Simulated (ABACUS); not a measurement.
Cu2S:

```
CELL_PARAMETERS angstrom
0.00000 2.77648 2.77648
2.77648 0.00000 2.77648
2.77648 2.77648 0.00000
ATOMIC_POSITIONS crystal
Cu 0.25000 0.25000 0.25000
Cu 0.75000 0.75000 0.75000
S 0.00000 0.00000 0.00000
```

The cell comes from a database or a generator and needn't be the stable form of this composition.

* Program: ABACUS 3.10.1
* Task: single point
* Functional: PBE
* Potentials or basis: PseudoDojo NC SR 0.4.1 PBE standard
* Cutoff: 1252 eV
* Density cutoff: 5007 eV
* Basis: plane waves
* k mesh: 8 × 8 × 8
* Occupations: fermi-dirac, width 0.05 eV
* Spin: no spin polarisation

On this cell: largest force zero by symmetry; band gap on the k mesh none (metal or under the smearing width).

The same run follows on a disturbed copy (atoms moved at random, drawn with an rms of 0.05 Å):

```
CELL_PARAMETERS angstrom
0.00000 2.77648 2.77648
2.77648 0.00000 2.77648
2.77648 2.77648 0.00000
ATOMIC_POSITIONS crystal
Cu 0.23940 0.24252 0.26312
Cu 0.74877 0.74717 0.74518
S 0.99182 0.00534 0.00181
```

Task: What does the disturbed cell give?

Result: The energy (extrapolated to zero smearing) moves by +0.9 meV/atom; largest force 0.102 eV/Å; band gap on the k mesh none (metal or under the smearing width).

Forces on the atoms (eV/Å):
```
Cu  -0.073 -0.036  0.061
Cu   0.058  0.038 -0.066
S    0.015 -0.002  0.005
```

Caveats: the run has no spin polarisation.

Cost: of two timed runs behind this (PBE single point; inputs of 3 atoms), the shorter took 14 s of wall time and the longer 2.1 min, on 4 MPI ranks of Intel Xeon Platinum 8375C (Ice Lake). Launch command: `OMP_NUM_THREADS=1 mpirun -np 4 abacus > log`. The hosts were shared with other jobs.
